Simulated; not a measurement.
**TiRh: relaxation by PAW and LAPW**

Where does TiRh settle (cell and atoms relaxed from the given volume), by PAW and LAPW? Both runs start alike, so that frozen cores can be judged against all electrons.

Method: DFT PBE, scalar-relativistic.

## 1. Starting point

Symmetry: P4/mmm, No. 123, tetragonal system. Conventional cell: a = 2.988 Å, b = 2.988 Å, c = 3.350 Å, α = 90.00°, β = 90.00°, γ = 90.00°. Ti (site symmetry 4/mmm) is surrounded by 8 Rh at 2.70 Å and 4 Ti at 2.99 Å. Rh (site symmetry 4/mmm) is surrounded by 8 Ti at 2.70 Å and 4 Rh at 2.99 Å.

Structure file:

```cif
data_structure
_symmetry_space_group_name_H-M 'P 1'
_symmetry_Int_Tables_number 1
_cell_length_a 2.9880
_cell_length_b 2.9880
_cell_length_c 3.3500
_cell_angle_alpha 90.000
_cell_angle_beta 90.000
_cell_angle_gamma 90.000
_cell_volume 29.91
loop_
_atom_site_label
_atom_site_type_symbol
_atom_site_fract_x
_atom_site_fract_y
_atom_site_fract_z
_atom_site_occupancy
Ti1 Ti 0.50000 0.50000 0.50000 1
Rh1 Rh 0.00000 0.00000 0.00000 1
```

The cell comes from a crystallographic database entry that wasn't checked; take it as a given geometry, which may be far from equilibrium.

Atoms are numbered in the order of the input: Ti1, Rh2.

## 2. PAW on the default files

input.yaml

```yaml
crystal:
  lattice:
    - [2.988, 0.0, 0.0]
    - [0.0, 2.988, 0.0]
    - [0.0, 0.0, 3.35]
  atoms:
    - { symbol: Ti, position: [0.5, 0.5, 0.5] }
    - { symbol: Rh, position: [0.0, 0.0, 0.0] }
kpoints:
  mp_grid: { grid: [11, 11, 10] }
scf:
  occupations: { method: fermi_dirac, width: 0.05 }
hamiltonian:
  xc: pbe
  pseudopotentials: { kind: paw }
output:
  forces: true
  stress: true
  efg: { contact_densities: true }
relax:
  f_tol: 0.005
  max_steps: 80
  cell: {}
```

Run with:

```bash
$ dft run input.yaml --threads 1 --pin off --max-ram 2048MiB --backend cpu --events-out ev --progress --plain --runs-dir out
```

Log:

```text
Rh: output.efg is read without spin–orbit coupling, which moves field gradients at and beside such atoms by some per cent and up to a factor of two; PAW files take it under magnetization.noncollinear and magnetization.spin_orbit
Engine: dft
Pseudopotentials: kind: paw
Pseudopotential: Ti, paw, valence charge 12, recommended cutoff 420 eV (normal)
Pseudopotential: Rh, paw, valence charge 17, recommended cutoff 420 eV (normal)
Functional definition: PBE
  parameter kappa = 0.804
  parameter beta = 0.06672455060314922
  exchange = pbe_x(kappa = kappa, mu = beta*pi^2/3)
  correlation = pbe_c(beta = beta)
Crystal: 2 atoms, lattice volume = 29.909 Å³
Basis set: ecut = 420 eV, 575 PW (Γ), exchange–correlation on 40×40×48 points (8 copies of the dense FFT grid, shifted against one another)
Bands: 19, of which v1, the nominal top of the filled ones, is band 15 counted from 1 (14 counted from 0)
Symmetry: 16 space group operations
Space group: P4/mmm (ITA 123), of the structure as read, at distance tolerance 3.1e-5 Å
k-points: 126 of 1210
Non-local potential: Ti, projectors of the file, l = 0: 3, l = 1: 2, l = 2: 3, l = 3: 1
Non-local potential: Rh, projectors of the file, l = 0: 3, l = 1: 2, l = 2: 2, l = 3: 1
PAW form: soft (Blöchl's): semilocal exchange-correlation on the pseudo side does not see the compensation charge
PAW one-centre angular grid: Ti, 590 points (default); XC on 64 Gauss nodes
PAW one-centre angular grid: Rh, 590 points (default); XC on 64 Gauss nodes
Initial density: superposition of atomic densities (neutral atoms: chi_scale 0, normalization atom), corrected by the library's trained network
Initial wavefunctions: pseudopotential atomic-orbital guess
Functional: x = pbe(κ = 0.804, μ = 0.2195149727645171), c = pbe(β = 0.06672455060314922)
SCF iter   1: F=—  HF=-8904.046363 eV  |F-HF|=—  |Δ(HF+E_count)|=         —  Δρ=4.29e-3  dr2=1.29e-3  ethr=1.77e-3  ⟨swp⟩=4.2  Hψ=9408  notcnv=0
preconditioner: auto → none  [metal: Δε(μ)=0.030 eV  Ē_g=4.623 eV  σ=0.050 eV  W_gap=0.15  n_scr=6 (ndim 8)  ℏωp=24.5 eV  f_vac=0.000  D(μ)=2.24/eV (n_scr^D=26)  sad-step TF]
SCF iter   2: F=—  HF=-8904.046826 eV  |F-HF|=—  |Δ(HF+E_count)|=   4.63e-4  Δρ=1.99e-3  dr2=3.26e-4  ethr=4.44e-6  ⟨swp⟩=2.0  Hψ=4284  notcnv=0
SCF iter   3: F=—  HF=-8904.046805 eV  |F-HF|=—  |Δ(HF+E_count)|=   2.16e-5  Δρ=2.35e-4  dr2=8.11e-6  ethr=1.13e-6  ⟨swp⟩=2.7  Hψ=3994  notcnv=0
SCF iter   4: F=—  HF=-8904.046816 eV  |F-HF|=—  |Δ(HF+E_count)|=   1.12e-5  Δρ=9.47e-5  dr2=1.27e-6  ethr=2.80e-8  ⟨swp⟩=2.6  Hψ=4092  notcnv=0
iter 5 did not close the SCF: its close was put off for the readings that it lacked (scf_convergence_deferred on its scf_iter line)
SCF iter   5: F=-8904.046816 eV  HF=-8904.046816 eV  |F-HF|=4.45e-9  |Δ(HF+E_count)|=   6.67e-8  Δρ=2.47e-5  dr2=5.81e-8  ethr=4.38e-9  ⟨swp⟩=2.8  Hψ=4294  notcnv=0
SCF iter   6: F=-8904.046816 eV  HF=-8904.046816 eV  |F-HF|=7.28e-11  |Δ(HF+E_count)|=   1.23e-8  Δρ=6.28e-6  dr2=3.86e-9  ethr=2.00e-10  ⟨swp⟩=2.0  Hψ=8500  notcnv=0
SCF 1 converged in 6 iterations: F = -8904.046816 eV  dr2 = 3.86e-9
relax step   1: F+E_penalty+E_count = -8904.04681598 eV  Δ(F+E_penalty+E_count) = +0.000e0 eV  max|allowed force component| = 2.544e-29 eV/Å  Δτ_max = 0.0000 Å  P = +0.545 GPa  Ω = 29.909 Å³  (6 SCF iters, dr2 threshold 1.00e-7 eV, accepted)
Crystal: 2 atoms, lattice volume = 30.030 Å³
Initial density: handed on by an earlier stage of this run
Initial wavefunctions: those handed on with the density
iter 1 solved again at ethr=1.90e-6 eV; its pass at ethr=3.10e-3 eV (dr2=5.50e-4 eV) is discarded
SCF iter   1: F=—  HF=-8904.050566 eV  |F-HF|=—  |Δ(HF+E_count)|=         —  Δρ=2.35e-3  dr2=4.91e-4  ethr=1.90e-6  ⟨swp⟩=2.0  Hψ=14658  notcnv=0
preconditioner: auto → none  [metal: Δε(μ)=0.023 eV  Ē_g=4.600 eV  σ=0.050 eV  W_gap=0.12  n_scr=6 (ndim 8)  ℏωp=24.4 eV  f_vac=0.000  D(μ)=2.30/eV (n_scr^D=28)]
SCF iter   2: F=—  HF=-8904.050538 eV  |F-HF|=—  |Δ(HF+E_count)|=   2.81e-5  Δρ=1.13e-3  dr2=8.96e-5  ethr=1.69e-6  ⟨swp⟩=1.4  Hψ=2485  notcnv=0
SCF iter   3: F=—  HF=-8904.050563 eV  |F-HF|=—  |Δ(HF+E_count)|=   2.47e-5  Δρ=1.74e-4  dr2=3.58e-6  ethr=3.09e-7  ⟨swp⟩=1.0  Hψ=2394  notcnv=0
iter 4 did not close the SCF: its close was put off for the readings that it lacked (scf_convergence_deferred on its scf_iter line)
SCF iter   4: F=-8904.050562 eV  HF=-8904.050562 eV  |F-HF|=1.03e-9  |Δ(HF+E_count)|=   3.01e-7  Δρ=1.18e-5  dr2=1.81e-8  ethr=1.23e-8  ⟨swp⟩=2.2  Hψ=3475  notcnv=0
iter 5 did not close the SCF: its close was put off for the readings that it lacked (scf_convergence_deferred on its scf_iter line)
SCF iter   5: F=-8904.050562 eV  HF=-8904.050562 eV  |F-HF|=3.71e-10  |Δ(HF+E_count)|=  2.00e-11  Δρ=4.13e-6  dr2=1.62e-9  ethr=6.23e-11  ⟨swp⟩=2.0  Hψ=3962  notcnv=0
SCF iter   6: F=-8904.050562 eV  HF=-8904.050562 eV  |F-HF|=2.29e-10  |Δ(HF+E_count)|=  1.89e-10  Δρ=1.16e-6  dr2=3.19e-10  ethr=5.58e-12  ⟨swp⟩=2.0  Hψ=6927  notcnv=0
SCF 2 converged in 6 iterations: F = -8904.050562 eV  dr2 = 3.19e-10
relax step   2: F+E_penalty+E_count = -8904.05056226 eV  Δ(F+E_penalty+E_count) = -3.746e-3 eV  max|allowed force component| = 1.578e-29 eV/Å  Δτ_max = 0.0000 Å  P = -0.391 GPa  Ω = 30.030 Å³  energy of the carried Pulay correction = -3.692e-5 eV  (6 SCF iters, dr2 threshold 2.00e-7 eV, accepted)
Crystal: 2 atoms, lattice volume = 29.958 Å³
iter 1 solved again at ethr=1.09e-6 eV; its pass at ethr=3.10e-3 eV (dr2=3.16e-4 eV) is discarded
SCF iter   1: F=—  HF=-8904.050754 eV  |F-HF|=—  |Δ(HF+E_count)|=         —  Δρ=7.78e-4  dr2=2.91e-4  ethr=1.09e-6  ⟨swp⟩=2.0  Hψ=12147  notcnv=0
preconditioner: auto → none  [metal: Δε(μ)=0.004 eV  Ē_g=4.611 eV  σ=0.050 eV  W_gap=0.02  n_scr=6 (ndim 8)  ℏωp=24.5 eV  f_vac=0.000  D(μ)=2.25/eV (n_scr^D=26)]
SCF iter   2: F=—  HF=-8904.050735 eV  |F-HF|=—  |Δ(HF+E_count)|=   1.96e-5  Δρ=2.92e-4  dr2=3.74e-5  ethr=1.00e-6  ⟨swp⟩=1.0  Hψ=2396  notcnv=0
SCF iter   3: F=—  HF=-8904.050741 eV  |F-HF|=—  |Δ(HF+E_count)|=   6.01e-6  Δρ=1.25e-4  dr2=6.51e-6  ethr=1.29e-7  ⟨swp⟩=2.2  Hψ=3114  notcnv=0
iter 4 did not close the SCF: its close was put off for the readings that it lacked (scf_convergence_deferred on its scf_iter line)
SCF iter   4: F=-8904.050740 eV  HF=-8904.050740 eV  |F-HF|=4.27e-10  |Δ(HF+E_count)|=   7.33e-7  Δρ=1.83e-5  dr2=2.57e-8  ethr=2.24e-8  ⟨swp⟩=2.0  Hψ=3206  notcnv=0
iter 5 did not close the SCF: its close was put off for the readings that it lacked (scf_convergence_deferred on its scf_iter line)
SCF iter   5: F=-8904.050740 eV  HF=-8904.050740 eV  |F-HF|=1.20e-9  |Δ(HF+E_count)|=   4.47e-9  Δρ=2.69e-6  dr2=1.45e-9  ethr=8.88e-11  ⟨swp⟩=2.0  Hψ=3641  notcnv=0
SCF iter   6: F=-8904.050740 eV  HF=-8904.050740 eV  |F-HF|=3.09e-11  |Δ(HF+E_count)|=  2.47e-10  Δρ=6.88e-7  dr2=5.01e-11  ethr=5.00e-12  ⟨swp⟩=1.1  Hψ=6684  notcnv=0
SCF 3 converged in 6 iterations: F = -8904.050740 eV  dr2 = 5.01e-11
relax step   3: F+E_penalty+E_count = -8904.05073980 eV  Δ(F+E_penalty+E_count) = -1.775e-4 eV  max|allowed force component| = 1.499e-29 eV/Å  Δτ_max = 0.0000 Å  P = +0.076 GPa  Ω = 29.958 Å³  energy of the carried Pulay correction = -9.517e-6 eV  (6 SCF iters, dr2 threshold 2.00e-7 eV, accepted)
Crystal: 2 atoms, lattice volume = 29.972 Å³
iter 1 solved again at ethr=5.95e-8 eV; its pass at ethr=3.10e-3 eV (dr2=1.72e-5 eV) is discarded
SCF iter   1: F=—  HF=-8904.050727 eV  |F-HF|=—  |Δ(HF+E_count)|=         —  Δρ=1.83e-4  dr2=1.69e-5  ethr=5.95e-8  ⟨swp⟩=1.0  Hψ=10002  notcnv=0
preconditioner: auto → none  [metal: Δε(μ)=0.015 eV  Ē_g=4.612 eV  σ=0.050 eV  W_gap=0.08  n_scr=6 (ndim 8)  ℏωp=24.5 eV  f_vac=0.000  D(μ)=2.26/eV (n_scr^D=28)]
SCF iter   2: F=—  HF=-8904.050744 eV  |F-HF|=—  |Δ(HF+E_count)|=   1.68e-5  Δρ=6.90e-5  dr2=2.52e-6  ethr=5.83e-8  ⟨swp⟩=1.0  Hψ=2395  notcnv=0
SCF iter   3: F=—  HF=-8904.050737 eV  |F-HF|=—  |Δ(HF+E_count)|=   6.48e-6  Δρ=1.81e-5  dr2=1.68e-7  ethr=8.67e-9  ⟨swp⟩=1.4  Hψ=2442  notcnv=0
iter 4 did not close the SCF: its close was put off for the readings that it lacked (scf_convergence_deferred on its scf_iter line)
SCF iter   4: F=-8904.050737 eV  HF=-8904.050737 eV  |F-HF|=7.64e-11  |Δ(HF+E_count)|=   1.25e-8  Δρ=3.06e-6  dr2=7.62e-10  ethr=5.79e-10  ⟨swp⟩=1.3  Hψ=2477  notcnv=0
iter 5 did not close the SCF: its close was put off for the readings that it lacked (scf_convergence_deferred on its scf_iter line)
SCF iter   5: F=-8904.050737 eV  HF=-8904.050737 eV  |F-HF|=4.37e-11  |Δ(HF+E_count)|=  3.24e-10  Δρ=4.82e-7  dr2=5.78e-11  ethr=2.63e-12  ⟨swp⟩=2.3  Hψ=3553  notcnv=0
SCF iter   6: F=-8904.050737 eV  HF=-8904.050737 eV  |F-HF|=1.82e-12  |Δ(HF+E_count)|=  5.46e-12  Δρ=9.50e-8  dr2=1.54e-12  ethr=1.00e-12  ⟨swp⟩=1.0  Hψ=5292  notcnv=0
SCF 4 converged in 6 iterations: F = -8904.050737 eV  dr2 = 1.54e-12
relax step   4: F+E_penalty+E_count = -8904.05073720 eV  Δ(F+E_penalty+E_count) = +2.600e-6 eV  max|allowed force component| = 9.861e-30 eV/Å  Δτ_max = 0.0000 Å  P = -0.007 GPa  Ω = 29.972 Å³  energy of the carried Pulay correction = -1.493e-5 eV  (6 SCF iters, dr2 threshold 1.51e-8 eV, accepted)
Initial wavefunctions: pseudopotential atomic-orbital guess (no wavefunctions were taken with the density)
iter 1 solved again at ethr=4.13e-9 eV; its pass at ethr=3.10e-3 eV (dr2=1.20e-6 eV) is discarded
SCF iter   1: F=—  HF=-8904.050700 eV  |F-HF|=—  |Δ(HF+E_count)|=         —  Δρ=2.29e-4  dr2=3.72e-7  ethr=4.13e-9  ⟨swp⟩=3.7  Hψ=17130  notcnv=0
preconditioner: auto → none  [metal: Δε(μ)=0.015 eV  Ē_g=4.611 eV  σ=0.050 eV  W_gap=0.08  n_scr=6 (ndim 8)  ℏωp=24.5 eV  f_vac=0.000  D(μ)=2.26/eV (n_scr^D=28)]
SCF iter   2: F=—  HF=-8904.050744 eV  |F-HF|=—  |Δ(HF+E_count)|=   4.46e-5  Δρ=1.14e-4  dr2=8.75e-8  ethr=1.28e-9  ⟨swp⟩=1.0  Hψ=2394  notcnv=0
SCF iter   3: F=—  HF=-8904.050754 eV  |F-HF|=—  |Δ(HF+E_count)|=   9.40e-6  Δρ=6.95e-6  dr2=1.55e-9  ethr=3.02e-10  ⟨swp⟩=1.0  Hψ=2396  notcnv=0
SCF iter   4: F=—  HF=-8904.050754 eV  |F-HF|=—  |Δ(HF+E_count)|=   3.08e-8  Δρ=6.29e-7  dr2=5.31e-11  ethr=5.34e-12  ⟨swp⟩=2.1  Hψ=3356  notcnv=0
iter 5 did not close the SCF: its close was put off for the readings that it lacked (scf_convergence_deferred on its scf_iter line)
SCF iter   5: F=-8904.050754 eV  HF=-8904.050754 eV  |F-HF|=3.64e-12  |Δ(HF+E_count)|=  8.73e-11  Δρ=2.10e-7  dr2=9.67e-12  ethr=1.00e-12  ⟨swp⟩=1.4  Hψ=2575  notcnv=0
SCF iter   6: F=-8904.050754 eV  HF=-8904.050754 eV  |F-HF|=0.00e0  |Δ(HF+E_count)|=  3.64e-12  Δρ=6.09e-8  dr2=7.39e-13  ethr=1.00e-12  ⟨swp⟩=3.8  Hψ=9291  notcnv=0
SCF 5 converged in 6 iterations: F = -8904.050754 eV  dr2 = 7.39e-13
relax step   5: F+E_penalty+E_count = -8904.05075389 eV  Δ(F+E_penalty+E_count) = -1.669e-5 eV  max|allowed force component| = 1.361e-29 eV/Å  Δτ_max = 0.0000 Å  P = -0.005 GPa  Ω = 29.972 Å³  stress off target by 9.59e-3 GPa  SCF on the basis re-selected at this cell (its energy is not comparable with the rows above)  (6 SCF iters)
basis re-selected at this cell: Δ(F+E_penalty+E_count) = -1.669e-5 eV, ΔP = +0.002 GPa vs the last step (what re-selecting the basis moved, of the pressure what is left beyond the Pulay correction that the steps carried, after the strain that the cell walked since its last selection, with what the two solves' SCF thresholds leave and, on support functions, any second-order correction that the steps lacked; it is no measure of the basis error at this ecutwfc). This SCF's stress stands 9.59e-3 GPa from its target on what of the cell is left free (relax.cell.stress_tol is 5.00e-2 GPa) and its largest allowed force component is 1.36e-29 eV/Å (relax.f_tol is 5.00e-3 eV/Å): within both
SCF converged after 6 iterations
Free energy (F): -8904.050754 eV
Harris-Foulkes:  -8904.050754 eV  (|F-HF|=0.00e0)
Internal energy: -8904.031830 eV  (E = F + TS)
E sigma→0 (E₀):  -8904.041292 eV
Entropy (-TS):   -0.018924 eV (-9.462 meV/atom)
Fermi energy:    18.379532 eV
--- Per-component energies (eV) ---
  E_band       = -261.305614
  E_kinetic    = 846.225290
  E_local      = -2479.832258  (includes V_loc(G=0)·N_el)
  E_nonlocal   = 361.256554
  E_hartree    = 927.025973
  E_xc         = -320.346358
  E_vxc        = -401.808972  (∫ρ·V_xc dr)
  E_paw        = -4633.943984  (= ΣΔE_a)
  E_vpaw       = -441.199139  (= ΣTr[D̂ρ^β])
  E_aug_tail   = 0.000981  (compensation charges beyond the density's cutoff)
  E_ewald      = -3604.418030
  E_smearing   = -0.018924  (= −TS)
  E_closure    = 0.000000  (closes the sum)
  Σ components = -8904.050754   (vs F -8904.050754, Δ=0.00e0)
--- Forces (eV/Å), atoms counted from 1 ---
  atom   1  Ti     0.00000000     0.00000000     0.00000000
  atom   2  Rh    -0.00000000    -0.00000000     0.00000000
  max |Σ_I F_I| component: 2.33e-29 eV/Å
--- Stress (GPa, compression-positive) ---
       -0.009586       0.000000       0.000000
        0.000000      -0.009586       0.000000
        0.000000       0.000000       0.003526
  P = ⅓ Tr σ = -0.0052 GPa (-0.052 kbar)
--- PAW observables at the nuclei: V_zz in 10²¹ V/m², potentials from the cell's mean, atoms counted from 1 ---
  atom   1  Ti V_zz =    -0.514299   η = 0.0000   by run symmetry: allowed
            electrostatic potential = -2536.473384 V   contact ρ = 56791.184121 e/Å³
  atom   2  Rh V_zz =    +3.028496   η = 0.0000   by run symmetry: allowed
            electrostatic potential = -7024.679490 V   contact ρ = 789901.031979 e/Å³
--- Relaxed structure (4 steps of the walk, 4 accepted, 1 SCFs on fresh bases) ---
  F+E_penalty+E_count = -8904.05075389 eV   max|allowed force component| = 1.361e-29 eV/Å   (the final SCF, on the basis selected at the relaxed cell)
  cell:  # Å, volume = 29.9717 Å³
    - [2.9668425675996866, 3.707795246498891e-34, 0.0]
    - [3.707795246498891e-34, 2.9668425675996866, 0.0]
    - [0.0, 0.0, 3.4050370675684767]
  atoms:
    - { symbol: Ti, position: [0.5, 0.5, 0.5] }
    - { symbol: Rh, position: [1.7624547160923185e-36, 1.7624547160923185e-36, 0.0] }
```

It took 14 s on 1 thread of Arm Neoverse V2, shared host.

Step by step:

| step | energy from step 1 (eV/cell) | largest force component (eV/Å) | pressure (GPa) | volume (Å³) |
| --- | --- | --- | --- | --- |
| 1 | 0.0000 | 0.0000 | 0.55 | 29.91 |
| 2 | -0.0037 | 0.0000 | -0.39 | 30.03 |
| 3 | -0.0039 | 0.0000 | 0.08 | 29.96 |
| 4 | -0.0039 | 0.0000 | -0.01 | 29.97 |
| 5 | -0.0039 | 0.0000 | -0.01 | 29.97 |

Step 1 is the start. Step 5 repeats the geometry before on a plane-wave basis chosen anew for that cell, so the energy can jump there without any move; the table keeps such jumps.

| input's cell | before | after | change |
| --- | --- | --- | --- |
| a (Å) | 2.988 | 2.967 | -0.7 % |
| b (Å) | 2.988 | 2.967 | -0.7 % |
| c (Å) | 3.350 | 3.405 | +1.6 % |
| volume (Å³/atom) | 14.95 | 14.99 | +0.2 % |

(Continued in part 2 of 2.)
